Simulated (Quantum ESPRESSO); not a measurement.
# CeZn (Pm-3m) in Quantum ESPRESSO: single point with PBE

Aim: the single point of CeZn with PBE.

Program: Quantum ESPRESSO 7.5. These are calculated values, not measurements. Logs are shortened: lines on timing, memory, paths and dates and some standing lists are left out, and cuts for length are marked.

## Step 1: Starting point

The structure is cubic, space group Pm-3m (No. 221). Conventional cell: a = 3.700 Å, b = 3.700 Å, c = 3.700 Å, α = 90.00°, β = 90.00°, γ = 90.00°. Ce (site symmetry m-3m) has 8 Zn at 3.20 Å as nearest neighbours. Around Zn (site symmetry m-3m) lie 8 Ce at 3.20 Å.

## Step 2: Single point, PBE, collinear spin, ferromagnetic start

Contents of pw.in:

```
&CONTROL
  calculation = 'scf'
  prefix = 'pwscf'
  outdir = './tmp'
  pseudo_dir = './pseudo'
  tprnfor = .true.
  tstress = .true.
  disk_io = 'nowf'
/
&SYSTEM
  ibrav = 0
  nat = 2
  ntyp = 2
  ecutwfc = 55
  ecutrho = 440
  nbnd = 27
  occupations = 'smearing'
  smearing = 'fd'
  degauss = 0.00367493
  nspin = 2
  starting_magnetization(1) = 0.2083
  starting_magnetization(2) = 0
/
&ELECTRONS
  conv_thr = 4d-10
  electron_maxstep = 120
  mixing_beta = 0.3
/
ATOMIC_SPECIES
Ce   140.1160 Ce.paw.z_12.atompaw.wentzcovitch.v1.2.upf
Zn    65.3800 Zn_pbe_v1.uspp.F.UPF
CELL_PARAMETERS angstrom
   3.7000000000    0.0000000000    0.0000000000
   0.0000000000    3.7000000000    0.0000000000
   0.0000000000    0.0000000000    3.7000000000
ATOMIC_POSITIONS crystal
Ce     0.5000000000    0.5000000000    0.5000000000
Zn     0.0000000000    0.0000000000    0.0000000000
K_POINTS automatic
7 7 7 0 0 0
```

Potentials or basis: SSSP 1.3 efficiency PBE.

Command:

```console
$ OMP_NUM_THREADS=1 pw.x -in pw.in > pw.out
```

pw.out:

```text
This program is part of the open-source Quantum ESPRESSO suite
     for quantum simulation of materials; please cite
         "P. Giannozzi et al., J. Phys.:Condens. Matter 21 395502 (2009);
         "P. Giannozzi et al., J. Phys.:Condens. Matter 29 465901 (2017);
         "P. Giannozzi et al., J. Chem. Phys. 152 154105 (2020);
     in publications or presentations arising from this work. More details at

     file Ce.paw.z_12.atompaw.wentzcovitch.v1.2.upf: wavefunction(s)  6S 0P 5D 0D 4F 0F renormalized
     Message from routine setup:
     using ibrav=0 with symmetry is DISCOURAGED, use correct ibrav instead

     G-vector sticks info
     --------------------
     sticks:   dense  smooth     PW     G-vecs:    dense   smooth      PW
     Sum        1709     861    249                52971    18853    2969

     Using Slab Decomposition

     bravais-lattice index     =            0
     lattice parameter (alat)  =       6.9920  a.u.
     unit-cell volume          =     341.8234 (a.u.)^3
     number of atoms/cell      =            2
     number of atomic types    =            2
     number of electrons       =        32.00
     number of Kohn-Sham states=           27
     kinetic-energy cutoff     =      55.0000  Ry
     charge density cutoff     =     440.0000  Ry
     scf convergence threshold =      4.0E-10
     mixing beta               =       0.3000
     number of iterations used =            8  plain     mixing
     Exchange-correlation= SLA  PW   PBE  PBE
                           (   1   4   3   4   0   0   0)

     celldm(1)=   6.991987  celldm(2)=   0.000000  celldm(3)=   0.000000
     celldm(4)=   0.000000  celldm(5)=   0.000000  celldm(6)=   0.000000

     crystal axes: (cart. coord. in units of alat)
               a(1) = (   1.000000   0.000000   0.000000 )
               a(2) = (   0.000000   1.000000   0.000000 )
               a(3) = (   0.000000   0.000000   1.000000 )

     reciprocal axes: (cart. coord. in units 2 pi/alat)
               b(1) = (  1.000000  0.000000  0.000000 )
               b(2) = (  0.000000  1.000000  0.000000 )
               b(3) = (  0.000000  0.000000  1.000000 )

     PseudoPot. # 1 for Ce read from file:
     Ce.paw.z_12.atompaw.wentzcovitch.v1.2.upf
     Pseudo is Projector augmented-wave + core cor, Zval = 12.0
     Generated using ATOMPAW code
     Shape of augmentation charge: BESSEL
     Using radial grid of 1102 points,  8 beta functions with:
                l(1) =   0
                l(2) =   0
                l(3) =   1
                l(4) =   1
                l(5) =   2
                l(6) =   2
                l(7) =   3
                l(8) =   3
     Q(r) pseudized with 0 coefficients

     PseudoPot. # 2 for Zn read from file:
     Zn_pbe_v1.uspp.F.UPF
     Pseudo is Ultrasoft, Zval = 20.0
     Generated by new atomic code, or converted to UPF format
     Using radial grid of  943 points,  6 beta functions with:
                l(1) =   0
                l(2) =   0
                l(3) =   1
                l(4) =   1
                l(5) =   2
                l(6) =   2
     Q(r) pseudized with  8 coefficients,  rinner =    1.100   1.100   1.100
                                                       1.100   1.100

     atomic species   valence    mass     pseudopotential
     Ce               12.00   140.11600     Ce( 1.00)
     Zn               20.00    65.38000     Zn( 1.00)

     Starting magnetic structure
     atomic species   magnetization
     Ce              0.208
     Zn              0.000

     48 Sym. Ops., with inversion, found

   Cartesian axes

     site n.     atom                  positions (alat units)
         1        Ce     tau(   1) = (   0.5000000   0.5000000   0.5000000  )
         2        Zn     tau(   2) = (   0.0000000   0.0000000   0.0000000  )

     number of k points=    20  Fermi-Dirac smearing, width (Ry)=  0.0037
                       cart. coord. in units 2pi/alat
        k(    1) = (   0.0000000   0.0000000   0.0000000), wk =   0.0029155
        k(    2) = (   0.0000000   0.0000000   0.1428571), wk =   0.0174927
        k(    3) = (   0.0000000   0.0000000   0.2857143), wk =   0.0174927
        k(    4) = (   0.0000000   0.0000000   0.4285714), wk =   0.0174927
        k(    5) = (   0.0000000   0.1428571   0.1428571), wk =   0.0349854
        k(    6) = (   0.0000000   0.1428571   0.2857143), wk =   0.0699708
[... 12 lines left out ...]
        k(   19) = (   0.2857143   0.4285714   0.4285714), wk =   0.0699708
        k(   20) = (   0.4285714   0.4285714   0.4285714), wk =   0.0233236

     Dense  grid:    52971 G-vectors     FFT dimensions: (  48,  48,  48)

     Smooth grid:    18853 G-vectors     FFT dimensions: (  36,  36,  36)

     Generating pointlists ...
     new r_m :   0.3572 (alat units)  2.4978 (a.u.) for type    1
     new r_m :   0.3572 (alat units)  2.4978 (a.u.) for type    2

     Initial potential from superposition of free atoms

     starting charge      31.9929, renormalised to      32.0000
     Starting wfcs are   45 randomized atomic wfcs

     Self-consistent Calculation

     iteration #  1     ecut=    55.00 Ry     beta= 0.30
     Davidson diagonalization with overlap
     ethr =  1.00E-02,  avg # of iterations =  2.1

     total energy              =    -943.26720394 Ry
     estimated scf accuracy    <       0.72118154 Ry

     total magnetization       =     2.65 Bohr mag/cell
     absolute magnetization    =     2.65 Bohr mag/cell

     iteration #  2     ecut=    55.00 Ry     beta= 0.30
     Davidson diagonalization with overlap
     ethr =  2.25E-03,  avg # of iterations =  3.0

     total energy              =    -943.64506366 Ry
     estimated scf accuracy    <       1.11842412 Ry

     total magnetization       =     0.31 Bohr mag/cell
     absolute magnetization    =     0.33 Bohr mag/cell

     iteration #  3     ecut=    55.00 Ry     beta= 0.30
     Davidson diagonalization with overlap
     ethr =  2.25E-03,  avg # of iterations =  1.0

     total energy              =    -943.63476220 Ry
     estimated scf accuracy    <       0.51237261 Ry

     total magnetization       =     0.43 Bohr mag/cell
     absolute magnetization    =     0.45 Bohr mag/cell
[... 248 lines left out ...]
     total magnetization       =     0.98 Bohr mag/cell
     absolute magnetization    =     0.98 Bohr mag/cell

     iteration # 25     ecut=    55.00 Ry     beta= 0.30
     Davidson diagonalization with overlap
     ethr =  5.00E-12,  avg # of iterations =  2.0

     negative rho (up, down):  0.000E+00 1.412E-04

     total energy              =    -943.62163008 Ry
     estimated scf accuracy    <          1.6E-09 Ry

     total magnetization       =     0.98 Bohr mag/cell
     absolute magnetization    =     0.98 Bohr mag/cell

     iteration # 26     ecut=    55.00 Ry     beta= 0.30
     Davidson diagonalization with overlap
     ethr =  5.00E-12,  avg # of iterations =  4.1

     negative rho (up, down):  0.000E+00 1.415E-04

     Magnetic moment per site  (integrated on atomic sphere of radius R)
     atom   1 (R=0.357)  charge=  9.5524  magn=  0.8018
     atom   2 (R=0.357)  charge= 19.5686  magn=  0.0193

     End of self-consistent calculation

 ------ SPIN UP ------------

          k = 0.0000 0.0000 0.0000 (  2373 PWs)   bands (ev):

  -113.8990 -68.0456 -68.0456 -68.0456 -22.9239  -5.3569  -5.3569  -5.3569
     5.0688   5.0688   5.2370   5.2370   5.2370   5.7997  11.4498  11.4498
    12.1594  12.1594  12.1594  12.1746  12.1746  12.1746  12.3666  16.4729
    16.4729  16.4729  17.2696

          k = 0.0000 0.0000 0.1429 (  2369 PWs)   bands (ev):

  -113.8990 -68.0456 -68.0455 -68.0455 -22.9127  -5.5122  -5.3442  -5.3442
     5.0793   5.1073   5.2361   5.2361   5.2394   6.1248  11.5131  11.5790
    12.0751  12.1648  12.1752  12.1752  12.1918  12.1918  12.3611  15.2452
    15.2452  16.4798  16.5071

          k = 0.0000 0.0000 0.2857 (  2352 PWs)   bands (ev):

  -113.8989 -68.0456 -68.0455 -68.0455 -22.8872  -5.8405  -5.3153  -5.3153
     5.1029   5.1899   5.2346   5.2346   5.2447   6.9862  11.1090  11.6772
    12.0619  12.1300  12.2062  12.2062  12.2596  12.2596  12.3490  14.0128
    14.0128  16.3793  16.5858

          k = 0.0000 0.0000 0.4286 (  2356 PWs)   bands (ev):

  -113.8989 -68.0457 -68.0455 -68.0455 -22.8666  -6.0863  -5.2919  -5.2919
     5.1218   5.2342   5.2342   5.2490   5.2522   8.1799   9.7655  11.8635
    12.0582  12.1338  12.2285  12.2285  12.3394  12.3879  12.3879  13.2527
    13.2527  16.6508  17.7275

          k = 0.0000 0.1429 0.1429 (  2361 PWs)   bands (ev):
[... 90 lines left out ...]
          k = 0.2857 0.2857 0.4286 (  2363 PWs)   bands (ev):

  -113.8989 -68.0457 -68.0456 -68.0456 -22.7970  -5.9365  -5.6846  -5.6673
     5.1465   5.1896   5.2182   5.2483   5.3071   8.3765  10.7763  10.8480
    12.0506  12.1563  12.1662  12.1778  12.3329  12.4468  12.4826  14.5122
    14.6549  15.5363  16.2126

          k = 0.2857 0.4286 0.4286 (  2356 PWs)   bands (ev):

  -113.8989 -68.0457 -68.0457 -68.0456 -22.7776  -5.9001  -5.8952  -5.6447
     5.1631   5.1959   5.2075   5.2681   5.3384   8.5192  10.5160  10.6243
    11.8576  12.1772  12.1789  12.1908  12.3571  12.4160  12.4381  14.4288
    14.7491  16.5897  16.7040

          k = 0.4286 0.4286 0.4286 (  2347 PWs)   bands (ev):

  -113.8989 -68.0457 -68.0457 -68.0457 -22.7584  -5.8667  -5.8617  -5.8617
     5.1972   5.2187   5.2187   5.3379   5.3379   9.1522  10.0396  10.0396
    11.2360  12.1850  12.1850  12.1917  12.3594  12.3840  12.3840  13.5019
    17.0035  17.0035  17.5905

 ------ SPIN DOWN ----------

          k = 0.0000 0.0000 0.0000 (  2373 PWs)   bands (ev):

  -113.8874 -68.0349 -68.0349 -68.0349 -22.5318  -5.0252  -5.0252  -5.0252
     5.0864   5.0864   5.2432   5.2432   5.2432   5.9197  11.8233  11.8233
    12.6448  12.6448  12.6448  12.6616  12.6616  12.6616  12.8562  16.6810
    16.6810  16.6810  17.3824

          k = 0.0000 0.0000 0.1429 (  2369 PWs)   bands (ev):

  -113.8874 -68.0349 -68.0349 -68.0349 -22.5205  -5.1807  -5.0122  -5.0122
     5.0959   5.1237   5.2426   5.2426   5.2456   6.2443  11.8926  11.9230
    12.5533  12.6496  12.6594  12.6594  12.6772  12.6772  12.8500  15.4293
    15.4293  16.6599  16.7167

          k = 0.0000 0.0000 0.2857 (  2352 PWs)   bands (ev):

  -113.8874 -68.0349 -68.0349 -68.0349 -22.4949  -5.5095  -4.9827  -4.9827
     5.1175   5.2041   5.2418   5.2418   5.2509   7.1052  11.3428  12.0734
    12.5598  12.6079  12.6953  12.6953  12.7339  12.7339  12.8362  14.2060
    14.2060  16.6609  16.7986

          k = 0.0000 0.0000 0.4286 (  2356 PWs)   bands (ev):

  -113.8874 -68.0350 -68.0349 -68.0349 -22.4742  -5.7555  -4.9589  -4.9589
     5.1348   5.2420   5.2420   5.2551   5.2651   8.2898   9.9595  12.2782
    12.5267  12.6403  12.7207  12.7207  12.8253  12.8750  12.8750  13.4325
    13.4325  16.8662  18.0361

          k = 0.0000 0.1429 0.1429 (  2361 PWs)   bands (ev):
[... 90 lines left out ...]
          k = 0.2857 0.2857 0.4286 (  2363 PWs)   bands (ev):

  -113.8874 -68.0350 -68.0350 -68.0350 -22.4044  -5.6006  -5.3487  -5.3308
     5.1559   5.1982   5.2274   5.2601   5.3183   8.4579  10.9390  11.0195
    12.4792  12.6646  12.6726  12.6823  12.8265  12.9173  12.9582  14.9019
    14.9162  15.7294  16.4461

          k = 0.2857 0.4286 0.4286 (  2356 PWs)   bands (ev):

  -113.8874 -68.0350 -68.0350 -68.0350 -22.3850  -5.5630  -5.5579  -5.3077
     5.1728   5.2047   5.2168   5.2800   5.3490   8.6040  10.6676  10.7784
    12.2212  12.6893  12.6905  12.6998  12.8507  12.8983  12.9206  14.6331
    15.1067  16.9007  16.9634

          k = 0.4286 0.4286 0.4286 (  2347 PWs)   bands (ev):

  -113.8874 -68.0350 -68.0350 -68.0350 -22.3657  -5.5287  -5.5236  -5.5236
     5.2065   5.2279   5.2279   5.3485   5.3485   9.2498  10.1796  10.1796
    11.4490  12.6992  12.6992  12.7054  12.8544  12.8768  12.8768  13.8322
    17.3587  17.3587  17.8749

     the Fermi energy is    12.0169 ev

!    total energy              =    -943.62163009 Ry
     estimated scf accuracy    <          2.2E-10 Ry
     smearing contrib. (-TS)   =      -0.00523499 Ry
     internal energy E=F+TS    =    -943.61639510 Ry

     The total energy is F=E-TS. E is the sum of the following terms:
     one-electron contribution =    -442.27594503 Ry
     hartree contribution      =     235.21810744 Ry
     xc contribution           =     -55.88078164 Ry
     ewald contribution        =    -275.80417239 Ry
     one-center paw contrib.   =    -404.87360348 Ry

     total magnetization       =     0.98 Bohr mag/cell
     absolute magnetization    =     0.98 Bohr mag/cell

     convergence has been achieved in  26 iterations

     negative rho (up, down):  0.000E+00 1.415E-04

     Forces acting on atoms (cartesian axes, Ry/au):

     atom    1 type  1   force =     0.00000000    0.00000000    0.00000000
     atom    2 type  2   force =     0.00000000    0.00000000    0.00000000

     Total force =     0.000000     Total SCF correction =     0.000000

     Computing stress (Cartesian axis) and pressure

     negative rho (up, down):  0.000E+00 1.415E-04
          total   stress  (Ry/bohr**3)                   (kbar)     P=      -22.53
  -0.00015316   0.00000000   0.00000000          -22.53        0.00        0.00
   0.00000000  -0.00015316   0.00000000            0.00      -22.53        0.00
   0.00000000   0.00000000  -0.00015316            0.00        0.00      -22.53

=------------------------------------------------------------------------------=
   JOB DONE.
=------------------------------------------------------------------------------=
```

It took 3 min on 1 thread of Intel Xeon Platinum 8488C (Sapphire Rapids), shared host; peak memory 0.59 GiB.

What came out:

| Property | Result |
| --- | --- |
| Free energy | -12838.6263 eV |
| Pressure | -2.3 GPa |
| Band gap on the k mesh | none (metal or under the smearing width) |
| Net moment | 0.98 μB per cell |
| Absolute moment | 0.98 μB per cell |
| Site moments | Ce +0.80; Zn +0.02 μB |
| Valence electrons inside the program's atomic spheres | Ce 9.55; Zn 19.57 |

Caveat: the magnetic or orbital state may not be the lowest; spin-orbit coupling is left out, which moves the levels of the heavy elements; without U or exact exchange the f levels are misplaced, which can close gaps and shift moments and volumes. The state reached can hang on the start; a lower one may exist.
